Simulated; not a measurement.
# BaIn$_{2}$: clamped-ion strain scan

All numbers below come from DFT PBE, scalar-relativistic, plane waves, PAW. Cutoff 420 eV, Γ-centred 10×10×10 k-points, Gaussian smearing of 0.15 eV. No spin polarisation. Energies are free energies at this smearing, counted from the undisturbed cell; pressure is positive in compression.

Zero of the scan (relaxed at this level; it needn't be the usual structure):

```
Ba In
1.0
    -2.66444    4.31471    4.35134
     2.66444   -4.31471    4.35134
     2.66444    4.31471   -4.35134
Ba In
2 4
Direct
  0.70375 0.45375 0.25000
  0.29625 0.54625 0.75000
  0.72814 0.16116 0.56699
  0.27186 0.83884 0.43301
  0.09417 0.16116 0.93301
  0.90583 0.83884 0.06699
```

The cell is strained by ε times the Voigt pattern (0, 0, 1, 0, 0, 0) (xx, yy, zz, yz, xz, xy; engineering shear) with fractional coordinates fixed. The cell is metallic on the mesh throughout.

```
      ε  ΔE (meV/atom) stress summed along the pattern (GPa, tension positive) pressure (GPa)
-0.0200            2.3                                                    -1.15             0.7
-0.0100            0.6                                                        ?               ?
 0.0000            0.0                                                    -0.01             0.0
 0.0050            0.1                                                     0.24            -0.1
 0.0150            1.1                                                     0.70            -0.4
 0.0200            1.9                                                     0.91            -0.6
```

(1) Give the withheld values.

## Answers

(1) stress summed along the pattern (GPa, tension positive) at ε = -0.0100: -0.55; pressure (GPa) at ε = -0.0100: 0.3.

Cost: 6 runs of about 9.7 core-minutes in all, on Arm Neoverse V1 (shared hosts).